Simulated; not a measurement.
Runs of the program on Bi. The cell holds a slab with vacuum, 3 atoms: a = 4.539 Å, b = 4.539 Å, c = 26.829 Å, α = 90.00°, β = 90.00°, γ = 120.00°. The slab is cut from a database's or a generator's crystal, which needn't be the stable form of the element.

```csv
task,level,cell,cutoff (eV),basis error allowed,gap on the mesh (eV),largest force (eV/Å),work function (eV)
single point,PBE,"the (0 0 1) slab of Bi, cut from the database cell, not relaxed",70,0.001 eV/atom,none,0.03,4.79
projected density of states,PBE,"the (0 0 1) slab of Bi, cut from the database cell, not relaxed",63,0.002 eV/atom,-,0.03,4.79
single point,LDA,as given,63,0.002 eV/atom,none,0.05,5.04
relaxation of the atoms,PBE,"atoms relaxed from: the (0 0 1) slab of Bi, cut from the database cell, not relaxed",-,0.002 eV/atom,none,-,-
single point,PBEsol,as given,63,0.002 eV/atom,none,(a),4.85
```

Alike in all rows: potentials or basis all-electron LAPW, scalar-relativistic; no spin polarisation; k mesh 7 × 7 × 1; smearing fermi-dirac 0.05 eV.

Task: Fill in the values left out.

Result: (a) 0.04.

Caveats: spin-orbit coupling is left out, which moves the levels of the heavy elements.

A k mesh can miss the band edges, and the runs leave out spin-orbit coupling on Bi.

A gap of «none» marks a metal or a gap under the smearing width.

Not every run made on this cell is shown here.

Time and hardware: 5 timed runs behind this (inputs of 3 atoms) took 6 s to 12 min of wall time each (median 7.7 s), on 4 threads of AMD EPYC (Zen 3) or Intel Xeon at 2.5 GHz (Skylake/Cascade Lake). Among them: LDA single point, 6 s; PBEsol single point, 6.6 s; PBE single point, 7.7 s; PBE relaxation, 12 min. Each time covers all that its run computed. The hosts were shared with other jobs. The program was a development build.
